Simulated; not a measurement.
The cell is COD entry 1509386, as deposited and not checked against the literature; nothing was relaxed.

AgI: DFT, PBE, all-electron LAPW, scalar-relativistic.

Command: `dft run input.yaml --threads 1 --pin off --max-ram 3072MiB --backend cpu --events-out ev --progress --plain --runs-dir out` The run took 17 s on 1 thread of Intel(R) Xeon(R) Platinum 8488C (Sapphire Rapids), on a shared host, peak memory 0.39 GiB.

```yaml
crystal:
  lattice:
    - [0.0, 3.0335, 3.0335]
    - [3.0335, 0.0, 3.0335]
    - [3.0335, 3.0335, 0.0]
  atoms:
    - { symbol: Ag, position: [0.0, 0.0, 0.0] }
    - { symbol: I, position: [0.5, 0.5, 0.5] }
kpoints:
  mp_grid: { grid: [8, 8, 8] }
  band_path:
    path:
      - [0.0, 0.0, 0.0]
      - [0.5, 0.0, 0.5]
      - [0.625, 0.25, 0.625]
      - [0.375, 0.375, 0.75]
      - [0.0, 0.0, 0.0]
      - [0.5, 0.5, 0.5]
      - [0.5, 0.25, 0.75]
      - [0.5, 0.0, 0.5]
    npoints: 14
scf:
  occupations: { method: fermi_dirac, width: 0.02 }
hamiltonian:
  xc: pbe
  pseudopotentials: { kind: all_electron, lapw: { basis_error: 0.00025 } }
output:
  forces: true
  stress: true
  eigenvalues: true
  populations: true
  dos: { projected: true, de: 0.2, e_range: [-14, 8] }
```

Output:

```
Ag: projections on atomic orbitals take those of the free atom 1s2 2s2 2p6 3s2 3p6 3d10 4s2 4p6 4d10 5s1, of charge +0.00 (hamiltonian.pseudopotentials.projection_atoms)
I: projections on atomic orbitals take those of the free atom 1s2 2s2 2p6 3s2 3p6 3d10 4s2 4p6 4d10 5s2 5p5, of charge +0.00 (hamiltonian.pseudopotentials.projection_atoms)
LAPW: plane waves up to 7.918 Å⁻¹, error target 2.5e-4 eV per atom; small_component_spin mean_spin; Ag in spheres of 1.541 Å, 19 of its electrons in bands, Dirac shells []; I in spheres of 1.493 Å, 25 of its electrons in bands, Dirac shells []
Engine: dft
Pseudopotentials: kind: all_electron
Pseudopotential: Ag, LAPW, valence charge 19, Koelling and Harmon's equation, gaussian nucleus
Pseudopotential: I, LAPW, valence charge 25, Koelling and Harmon's equation, gaussian nucleus
Functional definition: PBE
  parameter kappa = 0.804
  parameter beta = 0.06672455060314922
  exchange = pbe_x(kappa = kappa, mu = beta*pi^2/3)
  correlation = pbe_c(beta = beta)
Crystal: 2 atoms, lattice volume = 55.829 Å³
Basis set: ecut = 238.8451091432816 eV, 459 PW (Γ), exchange–correlation at level 2
Bands: 27, of which v1, the nominal top of the filled ones, is band 22 counted from 1 (21 counted from 0)
Symmetry: 48 space group operations
Space group: Fm-3m (ITA 225), of the structure as read, at distance tolerance 3.8e-5 Å
k-points: 29 of 512
Non-local potential: Ag, projectors of the file, none
Non-local potential: I, projectors of the file, none
Initial density: superposition of atomic densities (chi_scale 0.1, normalization cell, long waves kept (reshape's long-wave potential 0.00 eV rms))
Initial wavefunctions: plane waves of lowest kinetic energy (no species holds an atomic orbital)
Functional: x = pbe(κ = 0.804, μ = 0.2195149727645171), c = pbe(β = 0.06672455060314922)
iter 1 solved again at ethr=2.96e-4 eV; its pass at ethr=1.00e-1 eV (dr2=1.30e-1 eV) is discarded
SCF iter   1: F=—  HF=-338298.622978 eV  |F-HF|=—  |Δ(HF+E_count)|=         —  Δρ=1.07e-2  dr2=1.31e-1  ethr=2.96e-4  ⟨swp⟩=3.0  Hψ=5178  notcnv=0
preconditioner: auto → none  [insulator: Δε(μ)=0.633 eV  Ē_g=10.199 eV  σ=0.020 eV  W_gap=1.00  n_scr=14 (ndim 8)  ℏωp=21.1 eV  f_vac=0.070  D(μ)=0.00/eV (n_scr^D=0)  ε∞_Penn≈5.3]
iter 2 solved again at ethr=8.86e-6 eV; its pass at ethr=2.96e-4 eV (dr2=3.90e-3 eV) is discarded
SCF iter   2: F=—  HF=-338298.556770 eV  |F-HF|=—  |Δ(HF+E_count)|=   6.62e-2  Δρ=2.70e-3  dr2=3.90e-3  ethr=8.86e-6  ⟨swp⟩=2.0  Hψ=4143  notcnv=0
SCF iter   3: F=—  HF=-338298.529525 eV  |F-HF|=—  |Δ(HF+E_count)|=   2.72e-2  Δρ=2.16e-3  dr2=2.84e-3  ethr=8.86e-6  ⟨swp⟩=3.0  Hψ=2608  notcnv=0
SCF iter   4: F=—  HF=-338298.529742 eV  |F-HF|=—  |Δ(HF+E_count)|=         —  Δρ=6.01e-4  dr2=1.73e-4  ethr=6.45e-6  ⟨swp⟩=2.0  Hψ=2357  notcnv=0
the basis was enlarged: its passes take 48.7 KiB over the memory plan, 1 of 1 planned eigensolver slots
SCF iter   5: F=—  HF=-338298.529883 eV  |F-HF|=—  |Δ(HF+E_count)|=   1.41e-4  Δρ=9.64e-5  dr2=3.98e-6  ethr=3.93e-7  ⟨swp⟩=2.8  Hψ=2313  notcnv=0
SCF iter   6: F=—  HF=-338298.529887 eV  |F-HF|=—  |Δ(HF+E_count)|=   3.92e-6  Δρ=2.11e-5  dr2=3.36e-7  ethr=9.04e-9  ⟨swp⟩=3.0  Hψ=2352  notcnv=0
SCF iter   7: F=-338298.529887 eV  HF=-338298.529887 eV  |F-HF|=3.78e-9  |Δ(HF+E_count)|=   3.93e-7  Δρ=1.90e-6  dr2=1.91e-9  ethr=7.63e-10  ⟨swp⟩=3.0  Hψ=2377  notcnv=0
SCF 1 converged in 7 iterations: F = -338298.529887 eV  dr2 = 1.91e-9
NSCF: frozen V_eff on 99 k-points
SCF converged after 7 iterations
Free energy (F): -338298.529887 eV
Harris-Foulkes:  -338298.529887 eV  (|F-HF|=3.78e-9)
Internal energy: -338298.529887 eV  (E = F + TS)
E sigma→0 (E₀):  -338298.529887 eV
Fermi energy:    11.595395 eV
--- Per-component energies (eV) ---
  E_band       = -1613.312288
  E_kinetic    = 356192.621977
  E_xc         = -9007.815774
  E_electrostatic = -685483.336090  (all electrons and nuclei)
  E_smearing   = -0.000000  (= −TS)
  E_closure    = 0.000000  (closes the sum)
  E_atoms      = -338293.963069  (free atoms, spherical and without spin; not in F)
  Σ components = -338298.529887   (vs F -338298.529887, Δ=0.00e0)
  Basis errors (estimates in eV, not in F): energy 1.0e-4 per atom: plane waves 9.6e-5 (5.0e-5 summed), levels above the bands 6.6e-189, relativity 3.9e-9, radial functions 8.7e-6, core shells 7.6e-8; eigenvalues (radial functions only) 5.9e-7; not estimated: angular momenta, meshes, grids; target (lapw.basis_error) 2.5e-4; muffin-tin radii Ag 1.541 Å, I 1.493 Å
--- Forces (eV/Å), atoms counted from 1 ---
  atom   1  Ag     0.00000000     0.00000000     0.00000000
  atom   2  I     -0.00000000     0.00000000     0.00000000
  max |Σ_I F_I| component: 5.08e-30 eV/Å
--- Stress (GPa, compression-positive) ---
        1.759235       0.000000      -0.000000
        0.000000       1.759235       0.000000
       -0.000000       0.000000       1.759235
  P = ⅓ Tr σ = 1.7592 GPa (17.592 kbar)
--- Band table (eV; the first three rows and the last of 29) ---
  k-point 0: bands = ["-163.7794", "-110.7711", "-110.7711", "-110.7711", "-79.3715", "-42.8896", "-42.8896", "-42.8896", "-33.5646", "-33.5646", "-33.5634", "-33.5634", "-33.5634", "-1.8133", "7.9582", "7.9582", "8.0048", "8.0048", "8.0048", "9.8730", "9.8730", "9.8730", "12.3194", "19.4616", "19.4616", "19.4616", "20.4395"]
  k-point 1: bands = ["-163.7794", "-110.7711", "-110.7711", "-110.7711", "-79.3715", "-42.8897", "-42.8896", "-42.8896", "-33.5646", "-33.5646", "-33.5633", "-33.5633", "-33.5633", "-1.7320", "7.7661", "7.7661", "7.8811", "8.0327", "8.0327", "9.1703", "10.1279", "10.1279", "13.2028", "18.3378", "19.1060", "19.1060", "20.2213"]
  k-point 2: bands = ["-163.7794", "-110.7711", "-110.7711", "-110.7711", "-79.3715", "-42.8899", "-42.8897", "-42.8897", "-33.5645", "-33.5645", "-33.5633", "-33.5632", "-33.5632", "-1.5216", "7.2102", "7.4106", "7.4106", "8.1116", "8.1116", "8.6200", "10.6390", "10.6390", "14.3835", "17.3666", "17.9001", "17.9001", "20.2631"]
  k-point 28: bands = ["-163.7794", "-110.7711", "-110.7711", "-110.7711", "-79.3715", "-42.8900", "-42.8900", "-42.8899", "-33.5646", "-33.5643", "-33.5631", "-33.5631", "-33.5627", "-1.0816", "7.0408", "7.3537", "7.3537", "8.3161", "8.4087", "8.6218", "8.6218", "9.2485", "14.4194", "17.2438", "18.2844", "18.2844", "22.6550"]
--- Löwdin populations: 2 sites ---
  site symbol       q [e]
     0     Ag     46.5489
     1      I     53.3455
  spilling = 0.001057 (of n_electrons = 100.000000)
```

populations.tsv:

```
# site	symbol	l	j	q
# orbitals = lowdin
# n_electrons = 100.000000
# spilling = 0.001057
# projection_atom_Ag: 1s2 2s2 2p6 3s2 3p6 3d10 4s2 4p6 4d10 5s1
# projection_atom_I: 1s2 2s2 2p6 3s2 3p6 3d10 4s2 4p6 4d10 5s2 5p5
0	Ag	0_1S	-	2.000000
0	Ag	0_2S	-	1.999990
0	Ag	0_3S	-	1.999830
0	Ag	0_4S	-	1.996931
0	Ag	0_5S	-	0.600645
0	Ag	1_2P	-	6.000000
0	Ag	1_3P	-	5.999998
0	Ag	1_4P	-	5.999678
0	Ag	2_3D	-	10.000000
0	Ag	2_4D	-	9.951792
1	I	0_1S	-	2.000000
1	I	0_2S	-	1.999989
1	I	0_3S	-	1.999841
1	I	0_4S	-	1.998003
1	I	0_5S	-	1.930282
1	I	1_2P	-	6.000000
1	I	1_3P	-	5.999992
1	I	1_4P	-	5.999300
1	I	1_5P	-	5.418386
1	I	2_3D	-	10.000000
1	I	2_4D	-	9.999664
```
